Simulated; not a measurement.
A 4-atom cell of NaCuO2 (C2/m) from a materials database, relaxed with r2SCAN. Space group C2/m (No. 12), monoclinic; a = 6.390 Å, b = 2.729 Å, c = 6.076 Å, β = 120.8° in the conventional setting, 11.38 Å³ an atom. Around Na lie 6 O at 2.35–2.38 Å; around Cu lie 4 O at 1.83 Å; around O lie 2 Cu at 1.83 Å and 3 Na at 2.35–2.38 Å.

The axes x, y and z are those of this cell:
```yaml
crystal:
  lattice:
    - [3.19487, -1.36460, -0.00702]
    - [3.19487, 1.36460, -0.00702]
    - [-3.09758, 0.00000, 5.22766]
  atoms:
    - { symbol: Na, position: [0.00000, 0.00000, 0.50000] }
    - { symbol: Cu, position: [0.00000, 0.00000, 0.00000] }
    - { symbol: O, position: [0.56811, 0.56811, 0.22707] }
    - { symbol: O, position: [0.43189, 0.43189, 0.77293] }
```

Unstrained: The PBE gap is indirect, 0.509 eV (A to k = (-0.138, 0.138, -1/2)), below the direct gap of 0.954 eV at k = (-0.167, 0.167, 1/2). r2SCAN gives an indirect gap of 0.862 eV, from A to k = (-0.138, 0.138, -1/2); the least direct gap is 1.305 eV at k = (-0.167, 0.167, 1/2). With HSE06 the valence top lies at A and the conduction bottom at k = (-0.138, 0.138, -1/2), 2.520 eV higher; the smallest vertical gap, at k = (1/8, -1/8, -1/2), is 2.864 eV. Meshes: PBE 10×10×6, r2SCAN 10×10×6, HSE06 8×8×4. Strains are changes of length per length, and xy shears are angles. After each strain the atoms were relaxed again with r2SCAN within the symmetry that the strain leaves, so tilts or polar shifts that break it weren't tested; points keep the names that they have in the unstrained zone. The values are computed, spin-unpolarised, and not measurements.

(1) Apply uniaxial +4.6 % along z, other directions held. How far does the gap move, against the unstrained cell?

(2) Estimate what xy shear, engineering strain (angle) +5.1 % does to the gap.

(3) For epitaxial -0.81 % in the xy plane, how far does the free direction move, and what happens to the gap?

(4) Apply isotropic +4.23 % on every length. How far does the gap move, against the unstrained cell?

(5) Order the strained cells by their HSE06 gap, smallest first.
A. uniaxial +4.6 % along z, other directions held
B. epitaxial -0.81 % in the xy plane
C. isotropic +4.23 % on every length
D. xy shear, engineering strain (angle) +5.1 %

Results:

(1) PBE: the gap goes from 0.509 to 0.447 eV (-0.062 eV); the edges go from A → (-0.138, 0.138, -1/2) to A → (-0.138, 0.135, -1/2). r2SCAN: the gap goes from 0.862 to 0.801 eV (-0.061 eV); the edges go from A → (-0.138, 0.138, -1/2) to A → (-0.138, 0.135, -1/2). HSE06: the gap goes from 2.520 to 2.439 eV (-0.081 eV); the edges go from A → (-0.138, 0.138, -1/2) to A → (-0.138, 0.135, -1/2). The r2SCAN energy rises by 11.2 meV an atom.

(2) PBE: the gap goes from 0.509 to 0.505 eV (-0.004 eV); the edges go from A → (-0.138, 0.138, -1/2) to A → (-0.128, 0.148, 0.490). r2SCAN: the gap goes from 0.862 to 0.857 eV (-0.005 eV); the edges go from A → (-0.138, 0.138, -1/2) to A → (-0.128, 0.148, 0.490). HSE06: the gap goes from 2.520 to 2.513 eV (-0.007 eV); the edges go from A → (-0.138, 0.138, -1/2) to A → (-0.128, 0.148, 0.490). The r2SCAN energy rises by 2.2 meV an atom.

(3) The normal strain at zero normal stress is +0.53 %, 0.65 of the in-plane strain with the sign turned. PBE: the gap goes from 0.509 to 0.513 eV (+0.004 eV); the edges go from A → (-0.138, 0.138, -1/2) to A → (-0.138, 0.135, -1/2). r2SCAN: the gap goes from 0.862 to 0.868 eV (+0.006 eV); the edges go from A → (-0.138, 0.138, -1/2) to A → (-0.138, 0.135, -1/2). HSE06: the gap goes from 2.520 to 2.534 eV (+0.014 eV); the edges go from A → (-0.138, 0.138, -1/2) to A → (-0.138, 0.135, -1/2).

(4) PBE: the gap goes from 0.509 to 0.406 eV (-0.103 eV); the edges go from A → (-0.138, 0.138, -1/2) to A → (-0.138, 0.141, -1/2). r2SCAN: the gap goes from 0.862 to 0.747 eV (-0.115 eV); the edges go from A → (-0.138, 0.138, -1/2) to A → (-0.138, 0.141, -1/2). HSE06: the gap goes from 2.520 to 2.326 eV (-0.194 eV); the edges go from A → (-0.138, 0.138, -1/2) to A → (-0.138, 0.141, -1/2). The r2SCAN energy rises by 45.4 meV an atom.

(5) C (2.33 eV), A (2.44 eV), D (2.51 eV), B (2.53 eV).

Where an edge lies off the special points, it is a point of the mesh or the k point where a search put PBE's edge or least direct gap, reused for the other functionals, whose own edges may lie a little apart.

Coordinates of k points refer to the reciprocal vectors of the primitive cell of the runs.

The meshes of the hybrids are coarse, so their gaps aren't converged to the digits shown.

Wall times with 4 atoms in the input: PBE single point (5 runs), 2.9 to 5.4 s each; r2SCAN single point (5 runs), 6.7 to 11 s each; HSE06 single point (5 runs), 82 s to 1.9 min each. They ran on 4 threads of Arm Neoverse V2. Launch command: `dft run input.yaml --threads 4 --pin off --max-ram 4608MiB --backend cpu --events-out ev --progress --plain --runs-dir out`. The times give a sense of scale, and aren't a controlled comparison. The hosts were shared with other jobs. The program was a development build.
